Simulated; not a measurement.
Run this with the program, Python API and show what comes out.

Contents of `POSCAR`:
```text
NaYS2
1.0
   1.98020000    1.14326900    6.62233333
  -1.98020000    1.14326900    6.62233333
   0.00000000   -2.28653801    6.62233333
Na Y S
1 1 2
Direct
   0.00000000    0.00000000    0.00000000
   0.50000000    0.50000000    0.50000000
   0.24260000    0.24260000    0.24260000
   0.75740000    0.75740000    0.75740000
```

The script, `partial.py`:
```python
"""Densities of the top valence and bottom conduction bands of NaYS2."""

import itertools

import dft as az
from ase.io import read
import numpy as np

atoms = read("POSCAR", format="vasp")
crystal = az.Crystal.from_ase(atoms)

setup = (
    crystal.calculation()
    .functional("LDA")
    .basis(630, xc_grid=1)
    .kpoints(4, 4, 4, center="monkhorst-pack")
    .scf(max_iterations=60, extra_bands=4)
    .occupations("fixed")
    .band_densities([("v1", "v1"), ("c1", "c1")])
)
planned = setup.session().plan(threads=1)
facts = planned.describe()
print("plan:", facts["n_bands"], "bands,", len(facts["kpoints_frac"]), "k-points, plane waves", facts["n_pw_range"], "grid", facts["fft_dense"])
outcome = planned.execute()
rep = outcome.report
# share of each window within a sphere about each atom, summed on the grid
cell = np.asarray(outcome.lattice.cell_ang)
for names, window in zip([("v1", "v1"), ("c1", "c1")], outcome.band_densities().windows):
    density = window.outcome.density
    rho = density.channels[0].density_e_per_ang3
    axes = density.fft_grid_basis @ cell
    points = np.stack(np.meshgrid(*(np.arange(n) / n for n in rho.shape), indexing="ij"), axis=-1)
    print("bands", names, "electrons", np.round(window.outcome.n_electrons, 3), "peak", round(float(rho.max()), 3), "e/A^3")
    for index, site in enumerate(outcome.lattice.sites):
        offset = points - np.asarray(site.position_ang) @ np.linalg.inv(axes)
        offset -= np.round(offset)
        distance = np.min([np.linalg.norm((offset + image) @ axes, axis=-1) for image in itertools.product((-1, 0, 1), repeat=3)], axis=0)
        print(f"   {index} {site.symbol:2s} {100 * rho[distance < 1.2].sum() / rho.sum():5.1f} % within 1.2 A")
```

```console
$ python partial.py
plan: 20 bands, 10 k-points, plane waves [3186, 3246] grid [36, 36, 60]
bands ('v1', 'v1') electrons [2.] peak 0.216 e/A^3
   0 Na   0.9 % within 1.2 A
   1 Y    2.7 % within 1.2 A
   2 S   31.5 % within 1.2 A
   3 S   31.5 % within 1.2 A
bands ('c1', 'c1') electrons [2.] peak 0.27 e/A^3
   0 Na   0.4 % within 1.2 A
   1 Y   34.5 % within 1.2 A
   2 S    6.1 % within 1.2 A
   3 S    6.1 % within 1.2 A
```

What to keep in mind:
- The settings weren't tested for convergence.
- No spin polarisation was allowed.
- The k-point mesh is coarse, and energy and stress weren't tested for convergence.
- The structure is a deposited one; some such entries were measured under pressure or heat, so a shift against it needn't be the functional's error alone.
- The windows are summed over all k-points with every state counted as full, the empty ones too; where a window cuts a degenerate level its bands share the weight. Values near the nuclei depend on the potentials. Spheres that overlap count density twice, so shares are no populations.
- Wall time of the script: 3.4 s on 1 thread of Arm Neoverse V1, on a shared host, peak memory 0.48 GiB.

(Lines on the test bed's own set-up are left out of the output.)
